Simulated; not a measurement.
**TaRu under changes of volume**

One of the cells (16.185 Å³/atom); the others are scaled copies at fixed shape and fractional positions:

```
CELL_PARAMETERS angstrom
3.18700 0.00000 0.00000
0.00000 3.18700 0.00000
0.00000 0.00000 3.18700
ATOMIC_POSITIONS crystal
Ta 0.50000 0.50000 0.50000
Ru 0.00000 0.00000 0.00000
```

```yaml
Program: an electronic-structure code
Functional: LDA
Potentials_or_basis: built-in PAW
Cutoff: "420 eV (not typed: the program's choice for these potentials)"
k_mesh: 8 × 8 × 8
Occupations: fermi-dirac, width 0.05 eV
Spin: no spin polarisation
```

```tsv
volume (Å³/atom)	energy over the lowest point (meV/atom)	pressure (GPa)
15.214	0.00	-0.5
15.538	7.03	-6.2
15.861	24.95	-11.3
16.185	52.60	-15.8
16.509	88.92	-19.9
16.833	132.96	-23.5
17.156	?	?
```

Task: What does the run at 17.156 Å³/atom give?

Result: Energy over the lowest point 183.89 meV/atom; pressure -26.7 GPa.

Worked out: A Birch-Murnaghan fit of order 3 (a polynomial in V^(-2/3)) to the other rows has its minimum at 15.18 Å³/atom, just outside them, with B0 = V·E''(V) = 287 GPa and B' = 4.5. It gives 183.68 meV/atom at 17.156 Å³/atom, against the run's 183.89, and -dE/dV = -26.7 GPa, against -26.7.

Energies are extrapolated to zero smearing.

Caveats: the PAW data sets come from PBE, with cores solved anew for the run's functional, which leaves a small shift of forces and pressure.

Cost: 7 timed runs behind this (LDA single point; inputs of 2 atoms) took 4 to 5.8 s of wall time each (median 4.7 s), on 2 threads of Intel Xeon at 2.5 GHz (Skylake/Cascade Lake). Launch command: `dft run input.yaml --threads 2 --pin off --max-ram 5632MiB --backend cpu --events-out ev --progress --plain --runs-dir out`. The hosts were shared with other jobs. The program was a development build.
